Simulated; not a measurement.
# Li2O: a tetragonal deformation path

The task here is to estimate one member of a computed series from the others.

Computed with an electronic-structure code (DFT PBE, scalar-relativistic, plane waves, PAW, unless a step's input says otherwise).

**Starting point**

The structure is cubic, space group Fm-3m (No. 225). The conventional cell has a = 4.619 Å, b = 4.619 Å, c = 4.619 Å, α = 90.00°, β = 90.00°, γ = 90.00°. Li (site symmetry -43m) is surrounded by 4 O at 2.00 Å. Around O (site symmetry m-3m) lie 8 Li at 2.00 Å.

As a file:

```xyz
3
Lattice="0.0000 2.3095 2.3095 2.3095 0.0000 2.3095 2.3095 2.3095 0.0000" Properties=species:S:1:pos:R:3 pbc="T T T"
Li    1.1547    1.1547    1.1547
Li    3.4642    3.4642    3.4642
O     0.0000    0.0000    0.0000
```

No relaxation comes first: the listed cell is the starting point.

**Zero of energy**

The reference gives a free energy of -979.8626 eV, pressure 0.37 GPa, largest force 0.000 eV/Å and gap on the mesh 4.99 eV. It was computed beforehand with the settings of the runs below.

Set-up of the first run:

At fixed volume and fractional coordinates, lengths along (0.000, 0.000, 1.000) are scaled against those across it; ρ is that ratio over its starting value.

Contents of input.yaml:

```yaml
crystal:
  lattice:
    - [0.0, 2.592456604, 1.832866819]
    - [2.592456604, 0.0, 1.832866819]
    - [2.592456604, 2.592456604, 0.0]
  atoms:
    - { symbol: Li, position: [0.25, 0.25, 0.25] }
    - { symbol: Li, position: [0.75, 0.75, 0.75] }
    - { symbol: O, position: [0.0, 0.0, 0.0] }
basis:
  ecutwfc: 420
kpoints:
  mp_grid: { grid: [10, 10, 10] }
hamiltonian:
  xc: pbe
scf:
  occupations: { method: gaussian, width: 0.05 }
output:
  forces: true
  stress: true
  eigenvalues: true
```

Launch:

```sh
> dft run input.yaml --threads 1 --pin off --max-ram 2560MiB --backend cpu --events-out ev --progress --plain --runs-dir out
```

Among the steps run: Point ρ = 0.707; At ρ = 1.414; ρ = 0.850; At ρ = 1.200; At ρ = 0.780; Point ρ = 1.300; Point ρ = 0.920; At ρ = 1.100; At ρ = 0.650; Point ρ = 1.500; Point ρ = 0.960; Point ρ = 1.050.

One of the session's tables, all rows but one given; the rest of the session is left out.

It belongs to the step «The scan collected». The scan, with free energies counted from the undisturbed cell:

```
    ρ  ΔE (meV/atom)  pressure (GPa)  gap on the mesh (eV)
0.650          534.5            -0.9                  4.71
0.707          346.0            -0.6                  4.61
0.780          179.7            -0.2                  4.53
0.850           78.5             0.1                  4.57
0.920           21.3             0.3                  4.72
0.960              ?               ?                     ?
1.000            0.0             0.4                  4.99
1.050            7.7             0.4                  4.89
1.100           30.2             0.3                  4.77
1.200          115.6             0.3                  4.47
1.300          250.3             0.4                  4.09
1.414          456.8             0.9                  3.51
1.500          645.8             1.5                  2.99
```

**Question.** Estimate the row for ρ = 0.960.

Worked estimate for «ΔE (meV/atom)». A straight line through the neighbours (0.920, 21.3) and (1.000, 0.0) gives 21.3 + (0.0 − 21.3) × (0.960 − 0.920) / (1.000 − 0.920) = 10.7; a parabola fitted to 4 rows on both sides gives 5.0.

The run gave: ΔE (meV/atom): 5.2; pressure (GPa): 0.4; gap on the mesh (eV): 4.84. In «ΔE (meV/atom)» the line misses by +5.5 and the parabola by -0.2.

Time and hardware: 13 of the runs behind this (PBE single point; inputs of 3 atoms) needed 1.3 to 2.4 s of wall time each (median 1.7 s), on one thread of Arm Neoverse V1. The hosts were shared, so the times are rough. The program was a development build.
